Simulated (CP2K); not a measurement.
The system is NbC (Niobocarbide).

```
CELL_PARAMETERS angstrom
3.16013 0.00000 0.00000
1.58007 2.73675 0.00000
1.58007 0.91225 2.58024
ATOMIC_POSITIONS crystal
Nb 0.00000 0.00000 0.00000
C 0.50000 0.50000 0.50000
```

Base run:

| Property | Result |
| --- | --- |
| Program | CP2K 2026.2 |
| Functional | LDA |
| Potentials or basis | POTENTIAL_UZH Nb GTH-PBE-q13, C GTH-PBE-q4; TZVP-MOLOPT-PBE-GTH basis |
| Density cutoff | 9184 eV |
| k mesh | 10 × 10 × 10 |
| Occupations | fermi-dirac, width 0.05 eV |
| Spin | no spin polarisation |

Its results: band gap on the k mesh none (metal or under the smearing width); pressure -3.0 GPa.

**Question.** The run is repeated on the same cell with these changes: functional from LDA to PBEsol. What comes out?

**Answer.** Band gap on the k mesh none (metal or under the smearing width); pressure -0.4 GPa.

PBEsol binds less tightly than LDA, so the same cell stands under more pressure.

Caveats: the potentials were made for another functional, which shifts forces and pressure; the basis of atomic orbitals isn't converged, which shifts pressures, moduli and gaps.

Of two timed runs behind this (inputs of 2 atoms), the shorter took 68 s of wall time and the longer 69 s, on one thread of Arm Neoverse V2. Launch command: `OMP_NUM_THREADS=1 cp2k.psmp -i nbc_charges.inp -o nbc_charges.out`. The hosts were shared with other jobs.
